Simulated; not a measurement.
The system is WO3.

```
CELL_PARAMETERS angstrom
5.30310 0.00000 0.00000
0.00000 5.30310 0.00000
0.00000 0.00000 3.93480
ATOMIC_POSITIONS crystal
W 0.00000 0.50000 0.06640
W 0.50000 0.00000 0.93360
O 0.00000 0.50000 0.50600
O 0.50000 0.00000 0.49400
O 0.25000 0.25000 0.00000
O 0.75000 0.25000 0.00000
O 0.75000 0.75000 0.00000
O 0.25000 0.75000 0.00000
```

```yaml
Program: an electronic-structure code
Task: relaxation of cell and atoms
Functional: revPBE
Dispersion: D3(BJ)
Potentials_or_basis: built-in PAW
Cutoff: "420 eV (not typed: the program's choice for these potentials)"
k_mesh: 5 × 5 × 7
Occupations: fermi-dirac, width 0.05 eV
Spin: no spin polarisation
```

At the start: volume 13.83 Å³/atom.

Q: Where does the relaxation end?

A: It ends after 11 steps and the volume is 14.25 Å³/atom (+3.0 %); space group P4/nmm (No. 129, to 0.05 Å).

The path:
| step | energy change (eV) | largest force (eV/Å) | volume (Å³) |
| --- | --- | --- | --- |
| 1 | 0.0000 | 0.8555 | 110.66 |
| 2 | -0.4080 | 0.1308 | 115.24 |
| 3 | -0.4240 | 0.1764 | 113.97 |
| 4 | -0.4257 | 0.0316 | 114.06 |
| 5 | -0.4266 | 0.0306 | 113.91 |
| 6 | -0.4266 | 0.0311 | 113.92 |
| 7 | -0.4267 | 0.0005 | 113.90 |
| 8 | -0.4416 | 0.0010 | 113.90 |
| 9 | -0.4414 | 0.0029 | 113.97 |
| 10 | -0.4414 | 0.0009 | 113.99 |
| 11 | -0.4417 | 0.0010 | 113.99 |

Final structure:
```
W O
1.0
     5.32600    0.00000    0.00000
     0.00000    5.32600    0.00000
     0.00000    0.00000    4.01854
W O
2 6
Direct
  0.00000 0.50000 0.07212
  0.50000 0.00000 0.92788
  0.00000 0.50000 0.50694
  0.50000 0.00000 0.49306
  0.25000 0.25000 0.00000
  0.75000 0.25000 0.00000
  0.75000 0.75000 0.00000
  0.25000 0.75000 0.00000
```

Caveat: the plane-wave basis is chosen anew once the cell has moved, so the energies of steps on either side of that aren't comparable; the pressure holds a Pulay correction of +0.6 GPa for the finite cutoff; the PAW data sets come from PBE, with cores solved anew for the run's functional, which leaves a small shift of forces and pressure.

Timing: a run of the revPBE+D3(BJ) cell relaxation behind this (8 atoms in its input) took 19 s of wall time on 4 threads of Arm Neoverse V2, with a peak memory of 0.45 GiB. Command: `dft run input.yaml --threads 4 --pin off --max-ram 11264MiB --backend cpu --events-out ev --progress --plain --runs-dir out`. The host was shared with other jobs. The program was a development build.
